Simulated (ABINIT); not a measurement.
LaSe:

```
La Se
1.0
     0.00000    3.03000    3.03000
     3.03000    0.00000    3.03000
     3.03000    3.03000    0.00000
La Se
1 1
Direct
  0.00000 0.00000 0.00000
  0.50000 0.50000 0.50000
```

Base run:

```yaml
Program: ABINIT 10.8.3 (patched build)
Functional: LDA-PZ
Potentials_or_basis: JTH PAW LDA v2.0
Cutoff: 680 eV
k_mesh: 8 × 8 × 8
Occupations: fermi-dirac, width 0.05 eV
Spin: no spin polarisation
```

Its results: band gap on the k mesh none (metal or under the smearing width); pressure -2.9 GPa.

Problem. After a change of settings the same cell gave: band gap on the k mesh none (metal or under the smearing width); pressure -2.4 GPa. Which change was it?
A. functional from LDA-PZ to RPBE; potentials or basis from JTH PAW LDA v2.0 to JTH PAW PBE v2.0
B. functional from LDA-PZ to revPBE; potentials or basis from JTH PAW LDA v2.0 to JTH PAW PBE v2.0
C. functional from LDA-PZ to LDA; k mesh from 8 × 8 × 8 to 3 × 3 × 3
D. functional from LDA-PZ to HCTH407; potentials or basis from JTH PAW LDA v2.0 to JTH PAW PBE v2.0

Solution. C.

Caveats: some runs use coarse meshes; spin-orbit coupling is left out, which moves the levels of the heavy elements (some runs).

Runs at the PBE level aren't shown here.

Time and hardware: 7 timed runs behind this (inputs of 2 atoms) took 7.3 s to 2.9 min of wall time each (median 2.3 min), on one thread of Arm Neoverse V1. Among them: LDA single point, 7.3 s; LDA-PZ band structure, 2.1 min; revPBE band structure, 2.3 min; RPBE band structure, 2.5 min; HCTH407 band structure, 2.9 min. Each time covers all that its run computed. The hosts were shared, so the times are rough.
